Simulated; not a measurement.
# LiMnO2: a series of runs, part 2 of 2

Aim: follow a series of runs on LiMnO2 and read the state that each reaches.

DFT PBE, scalar-relativistic, plane waves, PAW.

**4. Relax cell and atoms**

Contents of input.yaml:

```yaml
crystal:
  lattice:
    - [2.808, 0.0, 0.0]
    - [0.0, 4.574, 0.0]
    - [0.0, 0.0, 5.752]
  atoms:
    - { symbol: Li, position: [0.0, 0.0, 0.1161] }
    - { symbol: Li, position: [0.5, 0.5, 0.8839] }
    - { symbol: Mn, position: [0.0, 0.0, 0.63477], spin: 3.44 }
    - { symbol: Mn, position: [0.5, 0.5, 0.36523], spin: 3.44 }
    - { symbol: O, position: [0.0, 0.5, 0.1423] }
    - { symbol: O, position: [0.5, 0.0, 0.8577] }
    - { symbol: O, position: [0.0, 0.5, 0.5993], spin: 0.18 }
    - { symbol: O, position: [0.5, 0.0, 0.4007], spin: 0.18 }
basis:
  ecutwfc: 420
kpoints:
  mp_grid: { grid: [12, 8, 6] }
hamiltonian:
  xc: pbe
scf:
  occupations: { method: gaussian, width: 0.01 }
output:
  forces: true
  stress: true
  eigenvalues: true
  populations: true
  write_density: true
  write_potential: true
  elf: true
  volumetric_format: npy
magnetization:
  spin_polarized: true
relax:
  adjacent_minimum: "off"
  f_tol: 0.005
  max_steps: 80
  cell: { stress_tol: 0.05 }
```

Launch:

```sh
$ dft run input.yaml --threads 2 --pin off --max-ram 5120MiB --backend cpu --events-out ev --progress --plain --runs-dir out
```

Log:

```text
Warning: RAYON_NUM_THREADS=2 ignored (pool sized by the plan → 2); use --threads N
Engine: dft, aarch64-unknown-linux-gnu
Pseudopotentials: kind: paw
Pseudopotential: Li, paw, valence charge 3, recommended cutoff 420 eV (normal), Li.paw
Pseudopotential: Mn, paw, valence charge 15, recommended cutoff 420 eV (normal), Mn.paw
Pseudopotential: O, paw, valence charge 6, recommended cutoff 420 eV (normal), O.paw
Functional definition: PBE
  parameter kappa = 0.804
  parameter beta = 0.06672455060314922
  exchange = pbe_x(kappa = kappa, mu = beta*pi^2/3)
  correlation = pbe_c(beta = beta)
Crystal: 8 atoms, lattice volume = 73.877 Å³
Basis set: ecut = 420 eV, 1437 PW (Γ), exchange–correlation on 40×64×80 points (8 copies of the dense FFT grid, shifted against one another)
Bands: 42, of which v1, the nominal top of the filled ones, is band 30 counted from 1 (29 counted from 0)
Symmetry: 8 space group operations
Space group: Pmmn (ITA 59), of the structure as read, at distance tolerance 4.2e-5 Å
Magnetic group: BNS 59.405 (UNI 503), of the structure as read, at distance tolerance 4.2e-5 Å
k-points: 140 of 576
Non-local potential: Li, projectors of the file, l = 0: 3, l = 1: 2, l = 2: 1
Non-local potential: Mn, projectors of the file, l = 0: 3, l = 1: 2, l = 2: 3, l = 3: 1
Non-local potential: O, projectors of the file, l = 0: 2, l = 1: 2, l = 2: 1
PAW form: soft (Blöchl's): semilocal exchange-correlation on the pseudo side does not see the compensation charge
PAW one-centre angular grid: Li, 110 points (default); XC on 64 Gauss nodes
PAW one-centre angular grid: Mn, 590 points (default); XC on 64 Gauss nodes
PAW one-centre angular grid: O, 110 points (default); XC on 64 Gauss nodes
Initial density: superposition of atomic densities (chi_scale 0.1, normalization cell, long waves kept (reshape's long-wave potential 0.25 eV rms))
Starting moments: Σ|m| = 7.24 μB on 4 of 8 sites
Initial wavefunctions: pseudopotential atomic-orbital guess
Functional: x = pbe(κ = 0.804, μ = 0.2195149727645171), c = pbe(β = 0.06672455060314922)
SCF iter   1: F=—  HF=-10480.066171 eV  |F-HF|=—  |Δ(HF+E_count)|=         —  Δρ=1.13e-1 (↑1.13e-1 ↓6.48e-2)  dr2=1.92e1  dr2_m=7.61e-1  M=6.972 μB ∫|m|=7.087 μB  β_m=0.30  ethr=3.10e-3  ⟨swp⟩=5.7  Hψ=41343  notcnv=0
Mixer restart at iter 1: flushing history
preconditioner: auto → Kerker (q_TF=auto, 2.635 Å⁻¹)  [metal: Δε(μ)=0.000 eV  Ē_g=11.889 eV  σ=0.010 eV  W_gap=0.02  n_scr=24 (ndim 8)  ℏωp=27.3 eV  f_vac=0.000  D(μ)=6.61/eV (n_scr^D=76)]
spin=Collinear: Kerker preconditioning applied to the charge; magnetization (m = ρ↑ − ρ↓) channel mixes plain (no charge-response kernel on spin).
SCF iter   2: F=—  HF=-10479.009236 eV  |F-HF|=—  |Δ(HF+E_count)|=    1.06e0  Δρ=5.36e-2 (↑5.36e-2 ↓2.81e-2)  dr2=4.21e0  dr2_m=3.14e-1  M=7.075 μB ∫|m|=7.148 μB  β_m=0.40  ethr=3.10e-3  ⟨swp⟩=3.0  Hψ=26422  notcnv=0  defer=1324
SCF iter   3: F=—  HF=-10479.968975 eV  |F-HF|=—  |Δ(HF+E_count)|=   9.60e-1  Δρ=2.31e-2 (↑2.31e-2 ↓1.43e-2)  dr2=5.83e-1  dr2_m=1.04e-1  M=7.373 μB ∫|m|=7.421 μB  β_m=0.67  ethr=3.10e-3  ⟨swp⟩=3.2  Hψ=23067  notcnv=0  defer=1302
SCF iter   4: F=—  HF=-10481.162941 eV  |F-HF|=—  |Δ(HF+E_count)|=    1.19e0  Δρ=1.22e-2 (↑1.22e-2 ↓1.20e-2)  dr2=2.49e-1  dr2_m=4.92e-2  M=7.650 μB ∫|m|=7.695 μB  β_m=0.83  ethr=9.71e-4  ⟨swp⟩=2.1  Hψ=21088  notcnv=0  defer=1289
SCF iter   5: F=—  HF=-10481.449362 eV  |F-HF|=—  |Δ(HF+E_count)|=         —  Δρ=1.14e-2 (↑1.02e-2 ↓1.14e-2)  dr2=1.13e-1  dr2_m=5.77e-2  M=8.000 μB ∫|m|=8.059 μB  β_m=0.83  ethr=4.15e-4  ⟨swp⟩=2.3  Hψ=19661  notcnv=0  defer=1239
Mixer restart at iter 5: flushing history
SCF iter   6: F=—  HF=-10481.455070 eV  |F-HF|=—  |Δ(HF+E_count)|=   5.71e-3  Δρ=3.95e-3 (↑3.95e-3 ↓3.36e-3)  dr2=3.21e-2  dr2_m=5.15e-3  M=8.000 μB ∫|m|=8.064 μB  β_m=0.92  ethr=1.89e-4  ⟨swp⟩=2.6  Hψ=19870  notcnv=0  defer=1200
SCF iter   7: F=—  HF=-10481.452579 eV  |F-HF|=—  |Δ(HF+E_count)|=   2.49e-3  Δρ=1.75e-3 (↑1.75e-3 ↓1.58e-3)  dr2=1.18e-2  dr2_m=8.20e-5  M=8.000 μB ∫|m|=8.064 μB  β_m=0.87  ethr=5.36e-5  ⟨swp⟩=2.7  Hψ=20671  notcnv=0  defer=1195
SCF iter   8: F=—  HF=-10481.450302 eV  |F-HF|=—  |Δ(HF+E_count)|=   2.28e-3  Δρ=1.21e-3 (↑1.21e-3 ↓6.49e-4)  dr2=4.66e-3  dr2_m=1.09e-4  M=8.000 μB ∫|m|=8.065 μB  β_m=0.80  ethr=1.96e-5  ⟨swp⟩=3.0  Hψ=23237  notcnv=0  defer=1195
SCF iter   9: F=—  HF=-10481.449720 eV  |F-HF|=—  |Δ(HF+E_count)|=   5.82e-4  Δρ=3.52e-4 (↑3.25e-4 ↓3.52e-4)  dr2=1.06e-3  dr2_m=3.13e-6  M=8.000 μB ∫|m|=8.064 μB  β_m=0.88  ethr=7.77e-6  ⟨swp⟩=2.0  Hψ=15458  notcnv=0  defer=1195
SCF iter  10: F=—  HF=-10481.449587 eV  |F-HF|=—  |Δ(HF+E_count)|=   1.33e-4  Δρ=1.27e-4 (↑1.27e-4 ↓1.19e-4)  dr2=8.32e-5  dr2_m=2.67e-7  M=8.000 μB ∫|m|=8.064 μB  β_m=0.94  ethr=1.76e-6  ⟨swp⟩=2.1  Hψ=18495  notcnv=0  defer=1195
SCF iter  11: F=—  HF=-10481.449782 eV  |F-HF|=—  |Δ(HF+E_count)|=   1.95e-4  Δρ=8.33e-5 (↑7.16e-5 ↓8.33e-5)  dr2=1.49e-5  dr2_m=2.21e-7  M=8.000 μB ∫|m|=8.064 μB  β_m=0.97  ethr=1.39e-7  ⟨swp⟩=2.0  Hψ=16131  notcnv=0  defer=1195
SCF iter  12: F=—  HF=-10481.449782 eV  |F-HF|=—  |Δ(HF+E_count)|=   6.54e-7  Δρ=2.55e-5 (↑2.55e-5 ↓2.04e-5)  dr2=9.87e-7  dr2_m=1.72e-8  M=8.000 μB ∫|m|=8.064 μB  β_m=0.98  ethr=2.48e-8  ⟨swp⟩=2.1  Hψ=19499  notcnv=0  defer=1195
SCF iter  13: F=—  HF=-10481.449783 eV  |F-HF|=—  |Δ(HF+E_count)|=   2.89e-7  Δρ=8.95e-6 (↑8.32e-6 ↓8.95e-6)  dr2=1.87e-7  dr2_m=8.73e-10  M=8.000 μB ∫|m|=8.064 μB  β_m=0.99  ethr=1.65e-9  ⟨swp⟩=2.2  Hψ=17215  notcnv=0  defer=1195
SCF iter  14: F=—  HF=-10481.449783 eV  |F-HF|=—  |Δ(HF+E_count)|=   4.85e-8  Δρ=2.74e-6 (↑2.74e-6 ↓2.36e-6)  dr2=1.20e-8  dr2_m=1.52e-10  M=8.000 μB ∫|m|=8.064 μB  β_m=0.93  ethr=3.12e-10  ⟨swp⟩=2.0  Hψ=17360  notcnv=0  defer=1195
SCF iter  15: F=-10481.449783 eV  HF=-10481.449783 eV  |F-HF|=5.18e-9  |Δ(HF+E_count)|=   6.56e-9  Δρ=1.64e-6 (↑1.53e-6 ↓1.64e-6)  dr2=7.05e-9  dr2_m=4.17e-11  M=8.000 μB ∫|m|=8.064 μB  ethr=2.00e-11  ⟨swp⟩=11.6  Hψ=72449  notcnv=0
SCF 1 converged in 15 iterations: F = -10481.449783 eV  dr2 = 7.05e-9
relax step   1: F+E_penalty+E_count = -10481.44978275 eV  Δ(F+E_penalty+E_count) = +0.000e0 eV  max|allowed force component| = 2.544e-1 eV/Å  Δτ_max = 0.0000 Å  P = +4.583 GPa  Ω = 73.877 Å³  (15 SCF iters, dr2 threshold 1.00e-7 eV, accepted)
[... from here on, the SCF cycles and remarks between the steps are left out ...]
relax step   2: F+E_penalty+E_count = -10481.48234884 eV  Δ(F+E_penalty+E_count) = -3.257e-2 eV  max|allowed force component| = 6.116e-2 eV/Å  Δτ_max = 0.0226 Å  P = +1.546 GPa  Ω = 75.265 Å³  energy of the carried Pulay correction = -5.750e-3 eV  (9 SCF iters, dr2 threshold 8.00e-7 eV, accepted)
relax step   3: F+E_penalty+E_count = -10481.49060233 eV  Δ(F+E_penalty+E_count) = -8.253e-3 eV  max|allowed force component| = 4.425e-2 eV/Å  Δτ_max = 0.0061 Å  P = -0.288 GPa  Ω = 76.449 Å³  energy of the carried Pulay correction = -1.057e-2 eV  (8 SCF iters, dr2 threshold 8.00e-7 eV, accepted)
relax step   4: F+E_penalty+E_count = -10481.49531958 eV  Δ(F+E_penalty+E_count) = -4.717e-3 eV  max|allowed force component| = 8.566e-2 eV/Å  Δτ_max = 0.0133 Å  P = +0.418 GPa  Ω = 76.189 Å³  energy of the carried Pulay correction = -9.519e-3 eV  (7 SCF iters, dr2 threshold 8.00e-7 eV, accepted)
relax step   5: F+E_penalty+E_count = -10481.49497142 eV  Δ(F+E_penalty+E_count) = +3.482e-4 eV  max|allowed force component| = 1.681e-2 eV/Å  Δτ_max = 0.0081 Å  P = +0.000 GPa  Ω = 76.696 Å³  energy of the carried Pulay correction = -1.157e-2 eV  (6 SCF iters, dr2 threshold 8.00e-7 eV, accepted)
relax step   6: F+E_penalty+E_count = -10481.49484998 eV  Δ(F+E_penalty+E_count) = +1.214e-4 eV  max|allowed force component| = 7.619e-3 eV/Å  Δτ_max = 0.0022 Å  P = -0.014 GPa  Ω = 76.739 Å³  energy of the carried Pulay correction = -1.174e-2 eV  (6 SCF iters, dr2 threshold 1.77e-8 eV, accepted)
relax step   7: F+E_penalty+E_count = -10481.49489605 eV  Δ(F+E_penalty+E_count) = -4.607e-5 eV  max|allowed force component| = 3.098e-3 eV/Å  Δτ_max = 0.0009 Å  P = -0.000 GPa  Ω = 76.729 Å³  energy of the carried Pulay correction = -1.170e-2 eV  (7 SCF iters, dr2 threshold 3.63e-9 eV, accepted)
relax step   8: F+E_penalty+E_count = -10481.51402046 eV  Δ(F+E_penalty+E_count) = -1.912e-2 eV  max|allowed force component| = 2.823e-3 eV/Å  Δτ_max = 0.0000 Å  P = +0.407 GPa  Ω = 76.729 Å³  stress off target by 8.42e-1 GPa  SCF on the basis re-selected at this cell (its energy is not comparable with the rows above)  (11 SCF iters)
relax step   9: F+E_penalty+E_count = -10481.51387522 eV  Δ(F+E_penalty+E_count) = +1.452e-4 eV  max|allowed force component| = 7.261e-3 eV/Å  Δτ_max = 0.0035 Å  P = +0.121 GPa  Ω = 77.180 Å³  energy of the carried Pulay correction = -1.977e-3 eV  (6 SCF iters, dr2 threshold 8.00e-7 eV, accepted)
relax step  10: F+E_penalty+E_count = -10481.51333328 eV  Δ(F+E_penalty+E_count) = +5.419e-4 eV  max|allowed force component| = 4.212e-3 eV/Å  Δτ_max = 0.0008 Å  P = -0.020 GPa  Ω = 77.325 Å³  energy of the carried Pulay correction = -2.622e-3 eV  (5 SCF iters, dr2 threshold 1.04e-7 eV, accepted)
relax step  11: F+E_penalty+E_count = -10481.51622553 eV  Δ(F+E_penalty+E_count) = -2.892e-3 eV  max|allowed force component| = 4.047e-3 eV/Å  Δτ_max = 0.0000 Å  P = +0.003 GPa  Ω = 77.325 Å³  stress off target by 9.98e-2 GPa  SCF on the basis re-selected at this cell (its energy is not comparable with the rows above)  (8 SCF iters)
relax step  12: F+E_penalty+E_count = -10481.51595087 eV  Δ(F+E_penalty+E_count) = +2.747e-4 eV  max|allowed force component| = 5.382e-3 eV/Å  Δτ_max = 0.0010 Å  P = +0.031 GPa  Ω = 77.397 Å³  energy of the carried Pulay correction = -3.164e-4 eV  (7 SCF iters, dr2 threshold 2.49e-8 eV, accepted)
relax step  13: F+E_penalty+E_count = -10481.51600834 eV  Δ(F+E_penalty+E_count) = -5.746e-5 eV  max|allowed force component| = 2.384e-3 eV/Å  Δτ_max = 0.0007 Å  P = +0.027 GPa  Ω = 77.383 Å³  energy of the carried Pulay correction = -2.603e-4 eV  (7 SCF iters, dr2 threshold 6.26e-9 eV, accepted)
relax step  14: F+E_penalty+E_count = -10481.51626066 eV  Δ(F+E_penalty+E_count) = -2.523e-4 eV  max|allowed force component| = 2.389e-3 eV/Å  Δτ_max = 0.0000 Å  P = +0.028 GPa  Ω = 77.383 Å³  stress off target by 4.32e-2 GPa  SCF on the basis re-selected at this cell (its energy is not comparable with the rows above)  (6 SCF iters)
basis re-selected at this cell: Δ(F+E_penalty+E_count) = -2.523e-4 eV, ΔP = +0.002 GPa vs the last step (what re-selecting the basis moved, of the pressure what is left beyond the Pulay correction that the steps carried, after the strain that the cell walked since its last selection, with what the two solves' SCF thresholds leave and, on support functions, any second-order correction that the steps lacked; it is no measure of the basis error at this ecutwfc). This SCF's stress stands 4.32e-2 GPa from its target on what of the cell is left free (relax.cell.stress_tol is 5.00e-2 GPa) and its largest allowed force component is 2.39e-3 eV/Å (relax.f_tol is 5.00e-3 eV/Å): within both
WARN: an SCF from ferrimagnetic starting moments (0.00, 0.00, -3.58, 3.58, 0.00, 0.00, 0.18, 0.18 Bohr magnetons, atom by atom) was not made, by what the run has read of turns of its moments that order reads lower: the deck asks for what bars it, or types moments that do (magnetization.spin_polarized, in the input reference, names some of the keys), or the run goes by scf.lower_state_search: light, the default, which as a rule tries one only behind a close that has lost an order of both signs, or on which an open d or half-filled 4f shell of a PAW file has lost a moment that was set nearer to Hund's than to what is left; or, under a Hubbard U, one that names an f shell that the input leaves bare beside given moments, or a larger moment for a shell of low spin that is given one. standard, with a start from the atoms, tries one behind each close (in a relaxation, ahead of its steps or at their end). To set out from that order, type those moments (crystal.atoms[].spin; where shells were raised to Hund's moment, beside crystal.symmetry.detect: false) under scf.lower_state_search: light. The bands of the close that named these starting moments, or of the one ahead of a search that led to it (under cold or Methfessel-Paxton smearing those of the Gaussian ahead of it) read a cost of -77.17 meV for the turn to them, carried on from a small turn (-77.17 by the pairs of d shells alone)
SCF converged after 6 iterations
Magnetization: 8.0000 μB (34.0000 up, 26.0000 down)
Absolute magnetization: 8.0829 μB (∫|ρ↑−ρ↓|, with the PAW one-centre terms)
Spin contamination: 0.0500 ħ² per cell (⟨S²⟩ above its minimum at these occupations)
Per-site moments (μB) at R_I (Å): [(-0.0009877762247419717, 0.8464191852879087), (-0.0009877762247419962, 0.8464191852879087), (3.129808068546086, 0.7857960491241588), (3.1298080685460863, 0.7857960491241588), (0.08520182239494309, 0.7857960491241588), (0.08520182239494309, 0.7857960491241588), (0.1551910371699703, 0.8020452049425955), (0.1551910371699702, 0.8020452049425952)]
Free energy (F): -10481.516261 eV
Harris-Foulkes:  -10481.516261 eV  (|F-HF|=3.64e-12)
Internal energy: -10481.516261 eV  (E = F + TS)
E sigma→0 (E₀):  -10481.516261 eV
Fermi energy:    9.657784 eV
--- Per-component energies (eV) ---
  E_band       = -797.214068
  E_kinetic    = 1343.332489
  E_local      = -6647.844340  (includes V_loc(G=0)·N_el)
  E_nonlocal   = 616.157198
  E_hartree    = 2674.382587
  E_xc         = -542.729517
  E_vxc        = -693.562836  (∫ρ·V_xc dr)
  E_paw        = -3275.256045  (= ΣΔE_a)
  E_vpaw       = -764.071738  (= ΣTr[D̂ρ^β])
  E_aug_tail   = 0.009805  (compensation charges beyond the density's cutoff)
  E_ewald      = -4649.568438
  E_smearing   = -0.000000  (= −TS)
  E_closure    = 0.000000  (closes the sum)
  Σ components = -10481.516261   (vs F -10481.516261, Δ=0.00e0)
--- Forces (eV/Å), atoms counted from 1 ---
  atom   1  Li     0.00000000    -0.00000000    -0.00065430
  atom   2  Li     0.00000000     0.00000000     0.00065430
  atom   3  Mn     0.00000000     0.00000000     0.00238927
  atom   4  Mn     0.00000000     0.00000000    -0.00238927
  atom   5  O      0.00000000     0.00000000     0.00077435
  atom   6  O      0.00000000    -0.00000000    -0.00077435
  atom   7  O      0.00000000     0.00000000     0.00188553
  atom   8  O      0.00000000     0.00000000    -0.00188553
  max |Σ_I F_I| component: 2.17e-19 eV/Å
--- Stress (GPa, compression-positive) ---
        0.018992      -0.000000       0.000000
        0.000000       0.022858      -0.000000
        0.000000      -0.000000       0.043156
  P = ⅓ Tr σ = 0.0283 GPa (0.283 kbar)
--- Band table (eV; the first three rows and the last of 280) ---
  k-point 0 ↑: bands = ["-72.5662", "-72.5628", "-41.3526", "-41.3433", "-41.2870", "-41.2805", "-41.1952", "-41.1680", "-35.7488", "-35.7372", "-10.3109", "-9.4883", "-9.0335", "-9.0028", "2.4286", "2.4728", "2.7865", "3.6997", "3.8021", "4.0422", "4.3999", "5.9607", "6.1496", "6.5531", "6.5758", "6.6846", "6.7470", "6.7734", "6.7944", "7.0602", "7.5216", "7.8163", "8.1919", "8.2255", "11.0927", "11.1141", "13.1566", "17.2545", "17.4116", "17.8767", "17.9234", "18.9109"]
[... 3 lines left out ...]
--- Relaxed structure (11 steps of the walk, 11 accepted, 3 SCFs on fresh bases) ---
  F+E_penalty+E_count = -10481.51626066 eV   max|allowed force component| = 2.389e-3 eV/Å   (the final SCF, on the basis selected at the relaxed cell)
  cell:  # Å, volume = 77.3834 Å³
    - [2.808172575124101, -2.996561296959506e-33, -1.6110544607309174e-35]
    - [-4.88115077360854e-33, 4.820562533825563, 1.211758046493035e-17]
    - [-3.300137200186694e-35, 1.5238374034604152e-17, 5.716447244689903]
  atoms:
    - { symbol: Li, position: [1.6704779438076223e-52, 4.375835673933551e-19, 0.12236841950479198] }
    - { symbol: Li, position: [0.5, 0.49999999999999994, 0.8776315804952078] }
    - { symbol: Mn, position: [1.3363823550460978e-51, 4.415673481765895e-20, 0.6354025487482259] }
    - { symbol: Mn, position: [0.5, 0.49999999999999994, 0.3645974512517739] }
    - { symbol: O, position: [-3.508003681996007e-50, 0.49999999999999994, 0.1393865543430636] }
    - { symbol: O, position: [0.5, 2.0338076336376343e-19, 0.8606134456569362] }
    - { symbol: O, position: [-1.189380295991027e-49, 0.49999999999999994, 0.5998848446264667] }
    - { symbol: O, position: [0.5, -4.0826622695646497e-20, 0.40011515537353315] }
--- Löwdin populations: 8 sites ---
  site symbol       q [e]    m [muB]
     0     Li      2.2806     0.0055
     1     Li      2.2806     0.0055
     2     Mn     13.7168     3.6520
     3     Mn     13.7168     3.6520
     4      O      6.9100     0.1244
     5      O      6.9100     0.1244
     6      O      6.9230     0.2021
     7      O      6.9230     0.2021
  spilling = 0.005655 (of n_electrons = 60.000000)
```

Caution: the run may have ended on a state that is not the lowest.

It took 7.9 min on 2 threads of Arm Neoverse V1, shared host; peak memory 0.86 GiB.

Density in a lattice plane of the grid's cell (edges 2.81 and 5.72 Å, at 0.000 of the third edge), which holds Li and Mn and O.

Ten even steps from ' ' (0.07 e/Å³) to '@' (26.51 e/Å³):
```
            ..          
        ....::....      
        ..::::::..      
          ......        
..                      
++--..              ..--
@@##--              --##
%%++::              ::++
::::                  ::
                        
          ..::..        
        ..::::::..      
          ..::..        
                        
                        
                        
::..                  ..
--..                  ..
                        
                        
```
Columns run along the first of these edges and rows up along the second, over one cell in 12 and 20 even steps from the bottom left corner. Atoms in the plane (fractional): Li at (0.00, 0.12), Mn at (0.00, 0.64), O at (0.50, 0.86), O at (0.50, 0.40).

ELF in the same plane.

Ten even steps from '0' (0.00) to '9' (1.00):
```
013788888731
025786568752
014775357741
112687678621
432367776323
764223432246
886311111368
886311211368
753125552135
321477777412
013786568731
015775357751
015787678751
013688888631
000367776300
641023432014
995000000059
995000000059
651024542015
000478887400
```
Columns run along the first of these edges and rows up along the second, over one cell in 12 and 20 even steps from the bottom left corner. Atoms in the plane (fractional): Li at (0.00, 0.12), Mn at (0.00, 0.64), O at (0.50, 0.86), O at (0.50, 0.40).

Both are smooth fields of the valence electrons: close to the nuclei they are not physical.

Spin density (up less down) in a lattice plane of the grid's cell (edges 2.81 and 5.72 Å, at 0.000 of the third edge), which holds Li and Mn and O.

Values in e/Å³, 12 rows by 6 columns:
```
 0.00 -0.01 -0.01  0.08 -0.01 -0.01
 0.06  0.01 -0.03  0.01 -0.03  0.01
 0.97  0.16  0.01 -0.03  0.01  0.16
 6.08  1.60  0.13  0.00  0.13  1.60
 4.38  0.90  0.09  0.00  0.09  0.90
 0.52  0.10  0.01 -0.02  0.01  0.10
 0.03  0.01  0.01  0.17  0.01  0.01
 0.00  0.00  0.01  0.09  0.01  0.00
 0.00  0.00  0.00  0.01  0.00  0.00
 0.00  0.00  0.00  0.00  0.00  0.00
 0.00  0.00  0.00  0.00  0.00  0.00
 0.00  0.00  0.00  0.01  0.00  0.00
```
Columns run along the first of these edges and rows up along the second, over one cell in 6 and 12 even steps from the bottom left corner. Atoms in the plane (fractional): Li at (0.00, 0.12), Mn at (0.00, 0.64), O at (0.50, 0.86), O at (0.50, 0.40).

The highest ELF values outside the cores: 0.85 beside O, off the lines to its neighbours, 0.6 Å from O; 0.85 in the shell around O, 0.6 Å from O.

**5. Results**

The summary covers parts 1 to 2.

| step | level | volume (Å³/atom) | pressure (GPa) | gap on the mesh (eV) | largest spin moment (μB) | time |
| --- | --- | --- | --- | --- | --- | --- |
| 2 | PBE, scalar-relativistic | 9.235 | 4.6 | 0.13 | 3.13 | 51 s |
| 3 | PBE, scalar-relativistic | 9.235 | 3.5 | 0.14 | 3.14 | 2.5 min |
| 4 | PBE, scalar-relativistic | 9.673 | 0.0 | 0.52 | 3.13 | 7.9 min |

A relaxation can end in another state than it starts from.

Each row holds for the state that its run reached, which need not be the ground state, so the rows aren't joined into a trend here.

The gaps are Kohn-Sham values of a semilocal functional, not quasiparticle or optical gaps. Such gaps usually fall short of the measured ones.
